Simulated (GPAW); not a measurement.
# CuO (Tenorite) (Cc) in GPAW: equation of state with r2SCAN

Aim: the equation of state of CuO (Tenorite) with r2SCAN.

Everything below comes from runs of GPAW 26.7.0. Logs are shortened: lines on timing, memory, paths and dates and some standing lists are left out, and cuts for length are marked. The log counts tension as positive stress, the text compression.

## Step 1: The structure

Symmetry: Cc, No. 9, monoclinic system. The conventional cell has a = 4.689 Å, b = 3.427 Å, c = 5.132 Å, α = 90.00°, β = 99.65°, γ = 90.00°. Around Cu (site symmetry 1) lie 4 O at 1.91 to 2.02 Å. O (site symmetry 1) is surrounded by 4 Cu at 1.91 to 2.02 Å.

## Step 2: Equation of state, r2SCAN

Contents of run.py:

```python
from ase import Atoms
from ase.eos import EquationOfState
from ase.io import Trajectory
from ase.units import GPa
from ase.parallel import parprint
from gpaw import GPAW, PW

atoms = Atoms(['Cu', 'Cu', 'O', 'O'],
              cell=[[2.34465, -1.7134, 0.0],
                    [2.34465, 1.7134, 0.0],
                    [-0.8605543552, 0.0, 5.0594363927]],
              scaled_positions=[[0.4968, 0.0032, 0.5],
                                [0.0032, 0.4968, 0.0],
                                [0.4056, 0.5714, 0.7537],
                                [0.5714, 0.4056, 0.2537]],
              pbc=True)

traj = Trajectory('eos.traj', 'w')
volumes, energies = [], []
for x in [0.94, 0.96, 0.98, 1.0, 1.02, 1.04, 1.06]:
    a = atoms.copy()
    a.set_cell(atoms.cell * x**(1 / 3), scale_atoms=True)
    calc = GPAW(mode=PW(800),
                xc='MGGA_X_R2SCAN+MGGA_C_R2SCAN',
                kpts={'size': (6, 6, 4), 'gamma': True},
                occupations={'name': 'fermi-dirac', 'width': 0.05},
                nbands=33,
                convergence={'density': 1e-05, 'energy': 1e-05},
                maxiter=150,
                txt=f'eos-{x:.2f}.txt')
    a.calc = calc
    energies.append(a.get_potential_energy(force_consistent=True))
    volumes.append(a.get_volume())
    p = -a.get_stress()[:3].mean() / GPa
    calc.write(f'eos-{x:.2f}.gpw')
    traj.write(a)
    parprint(f'{x:.2f} {volumes[-1]:10.4f} A^3 {energies[-1]:14.6f} eV {p:9.3f} GPa', flush=True)

v0, e0, B = EquationOfState(volumes, energies, eos='birchmurnaghan').fit()
parprint(f'V0 = {v0:.4f} A^3, E0 = {e0:.6f} eV, B0 = {B / GPa:.2f} GPa')
```

Potentials or basis: GPAW PAW data sets (gpaw-data 1.2.1), pw.

Command:

```sh
> OMP_NUM_THREADS=1 mpirun -n 4 gpaw python run.py
```

Standard output:

```text
__  _  _
 | _ |_)|_||  |
 |__||  | ||/\| - 26.7.0

Input parameters:
  mode=PW(ecut=800.0),
  convergence={'density': 1e-05, 'energy': 1e-05},
  kpts=MonkhorstPack(size=(6, 6, 4), gamma=True),
  maxiter=150,
  nbands=33,
  occupations=Occupations(name='fermi-dirac', width=0.05),
  xc=XC(name='MGGA_X_R2SCAN+MGGA_C_R2SCAN')

Diagonalizing LCAO Hamiltonian
Converting LCAO to pw mode

          O

       Cu
          O
         Cu

Atoms  # Å, Bohr magnetons
|   | symbol |        x |         y |        z |    initial magnetic moments |
|---|--------|----------|-----------|----------|-----------------------------|
| 0 |     Cu | 0.726900 | -0.828470 | 2.478077 | ( 0.0000,  0.0000,  0.0000) |
| 1 |     Cu | 1.148393 |  0.828470 | 0.000000 | ( 0.0000,  0.0000,  0.0000) |
| 2 |      O | 1.608601 |  0.278283 | 3.735453 | ( 0.0000,  0.0000,  0.0000) |
| 3 |      O | 2.030095 | -0.278283 | 1.257376 | ( 0.0000,  0.0000,  0.0000) |

Unit cell  # Å
| periodic |         x |         y |        z |  lengths |    angles |
|----------|-----------|-----------|----------|----------|-----------|
|      yes |  2.296787 | -1.678423 | 0.000000 | 2.844702 | 97.780819 |
|      yes |  2.296787 |  1.678423 | 0.000000 | 2.844702 | 97.780819 |
|      yes | -0.842987 |  0.000000 | 4.956154 | 5.027334 | 72.316432 |

Number of symmetries: 1
Symmetry operations  # r_c * U_cc + t_c -> r_c
|   | kind |            matrix            |
|---|------|------------------------------|
| 0 |  E   |  1, 0, 0,  0, 1, 0,  0, 0, 1 |

BZ-sampling:
  Number of BZ points: 144
  Number of IBZ points: 76

  Monkhorst-Pack size: [6, 6, 4]
  Monkhorst-Pack shift: [0.08333333333333333, 0.08333333333333333, 0.125]

K-points  # in reciprocal-cell coordinates
|     |                                coordinates |     weight |
|-----|--------------------------------------------|------------|
|   0 | (  0.00000000,   0.00000000,   0.00000000) | 0.00694444 |
|   1 | (  0.00000000,   0.00000000,   0.25000000) | 0.01388889 |
|   2 | (  0.00000000,   0.00000000,   0.50000000) | 0.00694444 |
|   3 | (  0.00000000,   0.16666667,  -0.25000000) | 0.01388889 |
|   4 | (  0.00000000,   0.16666667,   0.00000000) | 0.01388889 |
|   5 | (  0.00000000,   0.16666667,   0.25000000) | 0.01388889 |
|   6 | (  0.00000000,   0.16666667,   0.50000000) | 0.01388889 |
|   7 | (  0.00000000,   0.33333333,  -0.25000000) | 0.01388889 |
|   8 | (  0.00000000,   0.33333333,   0.00000000) | 0.01388889 |
|   9 | (  0.00000000,   0.33333333,   0.25000000) | 0.01388889 |
| ... |                                            |            |
|  75 | (  0.50000000,   0.50000000,   0.50000000) | 0.00694444 |

Plane wave coefficients: 1993
Cutoff: 800.0 eV

Spin-components: 1 (collinear spins)
Bands:           33
Projectors:      22
Spin-degeneracy: 2
Datatype:        complex128

Parallelization:
  kpt:    4
  domain: 1
  band:   1

Density:
  Valence electrons: 34.0
  Components: 1
  Grid points: [20 20 35]
  Charge: 0.0  # |e|

Potential:
  Grid points: [20 20 35]

species:
  Cu:
    name:    Copper
    Z:       29.0
    valence: 11
    core:    18
    charge:  0.0  # [|e|]
    compensation charges:
      type: gauss
      rc: 0.33  # [Å]
      lmax: 2
    cutoffs:
      filter: 2.06  # [Å]
      core: 2.43  # [Å]
    projectors
    | kind |    occ | energy [eV] | rcut [Å] |
    |------|--------|-------------|----------|
    |   4s |  1.000 |      -4.609 |    1.164 |
    |   4p |  0.000 |      -0.698 |    1.164 |
    |   3d | 10.000 |      -5.039 |    1.058 |
    |    s |        |      22.603 |    1.164 |
    |    p |        |      26.513 |    1.164 |
    |    d |        |      22.172 |    1.058 |

    Using partial waves for Cu as LCAO basis

  O:
    name:    Oxygen
    Z:       8.0
    valence: 6
    core:    2
    charge:  0.0  # [|e|]
    compensation charges:
      type: gauss
      rc: 0.21  # [Å]
      lmax: 2
    cutoffs:
      filter: 1.17  # [Å]
      core: 0.83  # [Å]
    projectors
    | kind |    occ | energy [eV] | rcut [Å] |
    |------|--------|-------------|----------|
    |   2s |  2.000 |     -23.961 |    0.688 |
    |   2p |  4.000 |      -9.029 |    0.598 |
    |    s |        |       3.251 |    0.688 |
    |    p |        |      18.182 |    0.598 |
    |    d |        |       0.000 |    0.619 |

    Using partial waves for O as LCAO basis

Reference energy: -94124.608285  # eV

eigensolver:
  PPCG
  Converge bands: occupied
  niter=2

density mixing:
  MSR1-Mixer
  Pratt-step length: 0.05
  Maximum mixing coefficient: 0.75
  Old densities: 10
  SVD Regularization: 0.005
  Good broyden scale: 1.0
  Trust region scale: 1.0
  Backstep threshold: 4.0
  History deletion threshold: 6.0
  Fourier metric: weight=20.0, sigma=0.015

occupation numbers:
  Fermi-Dirac:
    width: 0.0500  # eV

poisson solver:
  ecut: 6400.0  # eV

xc functional:
  name: MGGA_X_R2SCAN+MGGA_C_R2SCAN with 2 nearest neighbor stencil

convergence criteria:
- Maximum integral of absolute [dens]ity change: 1e-05 electrons / valence electron
- Maximum [total energy] change in last 3 cyles: 1e-05 eV / valence electron
- Maximum integral of absolute [eigenst]ate change: 4e-08 eV^2 / valence electron
maximum number of iterations: 150

SCF iterations
|iter     | |      energy | eigst |  dens |
|---------|-|-------------|-------|-------|
|iter:   1| |  -45.511389 | +0.26 |       |
|iter:   2| |  -37.278090 | -1.05 | -0.91 |
|iter:   3| |  -34.427262 | -1.42 | -0.99 |
|iter:   4| |  -34.409638 | -2.34 | -1.44 |
|iter:   5| |  -34.517507 | -2.63 | -1.62 |
|iter:   6| |  -34.431884 | -3.30 | -1.64 |
|iter:   7| |  -34.431061 | -3.15 | -1.97 |
|iter:   8| |  -34.431761 | -4.70 | -2.74 |
|iter:   9| |  -34.432025 | -4.68 | -2.96 |
|iter:  10| |  -34.432020c| -6.99 | -3.72 |
|iter:  11| |  -34.432017c| -7.52c| -4.00 |
|iter:  12| |  -34.432017c| -8.13c| -4.43 |
|iter:  13| |  -34.432016c| -7.47c| -4.88 |
|iter:  14| |  -34.432017c| -8.28c| -5.30c|

Converged in 14 steps
Energy contributions relative to reference atoms: (reference = -94124.608285)

Energy contributions:
  Kinetic:          28.174799
  Coulomb:         -28.787316
  Zero:              0.498233
  External:          0.000000
  Xc:              -34.308261
  Entropy:          -0.018944
  Spinorbit:         0.000000
  ----------------------------
  Free energy:     -34.441488
  Extrapolated:    -34.432017

dipole moment: (-8.018232, -0.000000, -10.685012)  # |e|*Ang

Fermi level: 7.265
Eigenvalues  # (at kpt = [0.000, 0.000, 0.000])
| band index |      eig [eV] | occ [0-2] |
|------------|---------------|-----------|
|          0 |       -14.426 |     2.000 |
|        ... |               |           |
|          8 |         3.749 |     2.000 |
|          9 |         4.031 |     2.000 |
|         10 |         4.102 |     2.000 |
|         11 |         4.278 |     2.000 |
|         12 |         4.523 |     2.000 |
|         13 |         4.633 |     2.000 |
[... 8 lines left out ...]
|         22 |        23.917 |     0.000 |
|         23 |        24.658 |     0.000 |
|        ... |               |           |
|         32 |        33.736 |     0.000 |

No gap
No difference between direct/indirect transitions

Stress tensor  # eV/Ang^3
|         x |         y |         z |
|-----------|-----------|-----------|
| -0.091660 | -0.000001 |  0.023350 |
| -0.000001 | -0.073119 | -0.000000 |
|  0.023350 | -0.000000 | -0.101233 |

# Writing to eos-0.94.gpw (mode='')
```

It took 7.1 min on 4 MPI ranks of Arm Neoverse V2, shared host; peak memory 0.73 GiB.

Results:

* Equilibrium volume: 10.25 Å³/atom (rough: see the caveat)
* Bulk modulus at fixed shape and positions: 183 GPa (rough)

Energy against volume, from the lowest point:
```tsv
volume (Å³/atom)	energy (meV/atom)
9.553	30.07
9.756	14.24
9.959	4.44
10.163	0.00
10.366	0.38
10.569	5.12
10.772	13.66
```

Caveat: the k mesh is coarse (spacing up to 0.38 Å⁻¹), so the values aren't converged; with these Cu and Au data sets, volumes or pressures lay over 1.5 % or 2 GPa off other programs in two to four cells of ten; the cell was scaled at fixed shape and fractional positions, which overstates the stiffness of a crystal with free parameters, most of all of layers and chains; the PAW data sets were made with another functional, which shifts forces and pressure a little; the run has no spin polarisation.
